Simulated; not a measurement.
## Pressure against volume: YHg

```xyz
2
Lattice="3.6820 0.0000 0.0000 0.0000 3.6820 0.0000 0.0000 0.0000 3.6820" Properties=species:S:1:pos:R:3 pbc="T T T"
Y     1.8410    1.8410    1.8410
Hg    0.0000    0.0000    0.0000
```

The cell is COD entry 1523310, as deposited and not checked against the literature; nothing was relaxed.

Spin polarisation is left out, and whether a magnetic state lies lower isn't shown here.

Spin–orbit coupling is left out, though it moves levels of the heavy atoms by tenths of an eV or more.

Methods: DFT, PBE, all-electron LAPW, scalar-relativistic; DFT, PBE, PAW with the program's default frozen-core files, scalar-relativistic.

For LAPW: a Γ-centred 11×11×11 k mesh, Fermi–Dirac smearing of 0.08 eV, basis error target 0.25 meV/atom, no spin polarisation. PAW takes a cutoff of 420 eV at this cell. The runs share mesh, smearing and spin set-up. Plane-wave (PAW) pressures include the program's estimate of the Pulay term.

The cell above is scaled evenly, with fractional coordinates and shape held.

```tsv
V/V(cell)	V (Å³/atom)	P, LAPW (GPa)	P, PAW (GPa)
0.9405	23.474	7.94	7.94
0.9700	24.210	5.06	5.07
1.0000	24.959	2.56	2.57
1.0300	25.707	?	?
1.0600	26.456	-1.37	-1.37
```

**Question.** Fill in the row V/V(cell) = 1.0300.

**Answer.** P, LAPW (GPa) = 0.44, P, PAW (GPa) = 0.44.

**Question.** What do Birch–Murnaghan fits to the pressures give?

**Answer.** LAPW: V0 = 25.88 Å³/atom, B0 = 65 GPa, B0′ = 4.5; PAW: V0 = 25.88 Å³/atom, B0 = 65 GPa, B0′ = 4.5.

PAW's V0 lies 0.01 % from the all-electron value and its B0 0.0 %. Symmetry fixes shape and coordinates here, so this is the relaxed modulus.

Cost: 10 timed runs behind this (inputs of 2 atoms) took 5 to 38 s of wall time each (median 22 s), on one thread (processor not recorded). Launch command: `dft run input.yaml --threads 1 --pin off --max-ram 2048MiB --backend cpu --events-out ev --progress --plain --runs-dir out`. The program was a development build.
